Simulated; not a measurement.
**LaNi5H6 (P3m1): the equilibrium volume**

Aim: the volume at which the pressure of LaNi5H6 (P3m1) vanishes.

Program: an electronic-structure code. Level of theory: DFT PBE, scalar-relativistic, plane waves, PAW. These are calculated values, not measurements.

1 further run of the same task is left out (it didn't finish).

## Step 1: The starting structure

It takes space group P3m1 (No. 156, trigonal). The conventional cell has a = 5.319 Å, b = 5.319 Å, c = 4.215 Å, α = 90.00°, β = 90.00°, γ = 120.00°. Around H (site symmetry m) lie 3 Ni at 1.64 to 1.66 Å. H (site symmetry m) is surrounded by 2 Ni at 1.65 Å. Around La (site symmetry 3m) lie 12 H at 2.55 to 2.78 Å. Ni (site symmetry m) has 3 H at 1.64 to 1.65 Å in its first shell of neighbours. Ni (site symmetry 3m) has 3 H at 1.65 Å in its first shell of neighbours. Ni (site symmetry 3m) is surrounded by 3 H at 1.66 Å.

Structure file:

```cif
data_structure
_symmetry_space_group_name_H-M 'P3m1'
_symmetry_Int_Tables_number 156
_cell_length_a 5.3190
_cell_length_b 5.3190
_cell_length_c 4.2153
_cell_angle_alpha 90.000
_cell_angle_beta 90.000
_cell_angle_gamma 120.000
_cell_volume 103.28
loop_
_atom_site_label
_atom_site_type_symbol
_atom_site_symmetry_multiplicity
_atom_site_Wyckoff_symbol
_atom_site_fract_x
_atom_site_fract_y
_atom_site_fract_z
_atom_site_occupancy
H1 H 3 d 0.00812 0.50406 0.88694 1
H2 H 3 d 0.64596 0.82298 0.36153 1
La1 La 1 a 0.00000 0.00000 0.89615 1
Ni1 Ni 3 d 0.97979 0.48990 0.49949 1
Ni2 Ni 1 b 0.33333 0.66667 0.04944 1
Ni3 Ni 1 c 0.66667 0.33333 0.01626 1
```

The moments start at Ni 0.80 μB.

## Step 2: The first run (PBE, 6×6×4 mesh)

input.yaml

```yaml
crystal:
  lattice:
    - [5.3189731, 0.0, 0.0]
    - [-2.65948655, 4.60636582, 0.0]
    - [0.0, 0.0, 4.21525188]
  atoms:
    - { symbol: H, position: [0.008122, 0.504061, 0.886943] }
    - { symbol: H, position: [0.495939, 0.504061, 0.886943] }
    - { symbol: H, position: [0.495939, 0.991878, 0.886943] }
    - { symbol: H, position: [0.645956, 0.822978, 0.361532] }
    - { symbol: H, position: [0.177022, 0.822978, 0.361532] }
    - { symbol: H, position: [0.177022, 0.354044, 0.361532] }
    - { symbol: La, position: [0.0, 0.0, 0.896149] }
    - { symbol: Ni, position: [0.979793, 0.4898965, 0.499486], spin: 0.8 }
    - { symbol: Ni, position: [0.5101035, 0.4898965, 0.499486], spin: 0.8 }
    - { symbol: Ni, position: [0.5101035, 0.020207, 0.499486], spin: 0.8 }
    - { symbol: Ni, position: [0.3333333333, 0.6666666667, 0.049444], spin: 0.8 }
    - { symbol: Ni, position: [0.6666666667, 0.3333333333, 0.016263], spin: 0.8 }
basis:
  ecutwfc: 420
kpoints:
  mp_grid: { grid: [6, 6, 4] }
hamiltonian:
  xc: pbe
scf:
  occupations: { method: gaussian, width: 0.1 }
  lower_state_search: "off"
output:
  forces: true
  stress: true
  eigenvalues: true
  populations: true
magnetization:
  spin_polarized: true
```

Run with:

```console
$ dft run input.yaml --threads 8 --pin off --max-ram 14336MiB --backend cpu --events-out ev --progress --plain --runs-dir out
```

What it wrote, cut to the lines that bear on the results:

```text
Warning: RAYON_NUM_THREADS=8 ignored (pool sized by the plan → 8); use --threads N
La: projections on atomic orbitals take those of the free atom [Kr 4d10] 4f0 5s2 5p6 5d1 6s2, of charge +0.00 (hamiltonian.pseudopotentials.projection_atoms); the dataset's partial waves leave at most 1.9e-5 of an orbital's norm unspanned inside its sphere
[...]
Pseudopotentials: kind: paw
Pseudopotential: H, paw, valence charge 1, recommended cutoff 420 eV (normal), H.paw
Pseudopotential: La, paw, valence charge 11, recommended cutoff 420 eV (normal), La.paw
Pseudopotential: Ni, paw, valence charge 18, recommended cutoff 420 eV (normal), Ni.paw
Functional definition: PBE
[...]
Crystal: 12 atoms, lattice volume = 103.278 Å³
Basis set: ecut = 420 eV, 2013 PW (Γ), exchange–correlation on 72×72×60 points (8 copies of the dense FFT grid, shifted against one another)
Bands: 68, of which v1, the nominal top of the filled ones, is band 54 counted from 1 (53 counted from 0)
Symmetry: 6 space group operations
Space group: P3m1 (ITA 156), of the structure as read, at distance tolerance 4.7e-5 Å
Magnetic group: BNS 156.49 (UNI 1279), of the structure as read, at distance tolerance 4.7e-5 Å
k-points: 24 of 144 (time reversal used)
[...]
Starting moments: Σ|m| = 4 μB on 5 of 12 sites
[...]
SCF iter   1: F=—  HF=-35547.183461 eV  |F-HF|=—  |Δ(HF+E_count)|=         —  Δρ=6.74e-2 (↑6.74e-2 ↓3.88e-2)  dr2=6.35e0  dr2_m=8.98e-1  M=2.045 μB ∫|m|=2.350 μB  β_m=0.30  ethr=3.10e-3  ⟨swp⟩=5.4  Hψ=10222  notcnv=0
[...]
WARN: the starting moments were not kept: the SCF closed with an absolute magnetisation of 3.8e-6 μB, where they sum to 4 μB in size (5 sites). That is at most 0.1 of that sum. Measured as dr2_m measures the in/out step, that magnetisation stands 6.7e-12 eV from none, at or under the [...]
SCF converged after 25 iterations
Magnetization: 0.0000 μB (53.5000 up, 53.5000 down)
Absolute magnetization: 0.0000 μB (∫|ρ↑−ρ↓|, with the PAW one-centre terms)
Spin contamination: 0.0000 ħ² per cell (⟨S²⟩ above its minimum at these occupations)
[...]
Free energy (F): -35546.630277 eV
[...]
E sigma→0 (E₀):  -35546.615331 eV
Entropy (-TS):   -0.029892 eV (-2.491 meV/atom)
Fermi energy:    14.140665 eV
[...]
--- Forces (eV/Å), atoms counted from 1 ---
  atom   1  H     -0.02355901    -0.01360180    -0.02356955
  atom   2  H      0.02355901    -0.01360180    -0.02356955
  atom   3  H      0.00000000     0.02720361    -0.02356955
  atom   4  H     -0.09689091    -0.05594000     0.01893325
  atom   5  H      0.09689091    -0.05594000     0.01893325
  atom   6  H      0.00000000     0.11187999     0.01893325
  atom   7  La     0.00000000     0.00000000     0.00511887
  atom   8  Ni    -0.07696317    -0.04443471     0.02717138
[...]
--- Stress (GPa, compression-positive) ---
        2.190790       0.000000      -0.000000
        0.000000       2.190790       0.000000
        0.000000       0.000000       2.459858
  P = ⅓ Tr σ = 2.2805 GPa (22.805 kbar)
--- Band table (eV; the first three rows and the last of 48) ---
[...]
--- Löwdin populations: 12 sites ---
  site symbol       q [e]    m [muB]
     0      H      1.1911     0.0000
     1      H      1.1911     0.0000
     2      H      1.1911     0.0000
     3      H      1.2173     0.0000
     4      H      1.2173     0.0000
     5      H      1.2173     0.0000
     6     La     11.0061    -0.0000
     7     Ni     17.5899     0.0000
     8     Ni     17.5899     0.0000
     9     Ni     17.5899     0.0000
    10     Ni     17.5072     0.0000
    11     Ni     17.5905    -0.0000
  spilling = 0.008423 (of n_electrons = 107.000000)
```

Wall time 14 s (8 threads of Arm Neoverse V1, shared host); peak memory 0.75 GiB.

This gives: volume 8.607 Å³/atom, pressure 2.28 GPa, no gap, no moment left.

(Continued in part 2 of 2.)
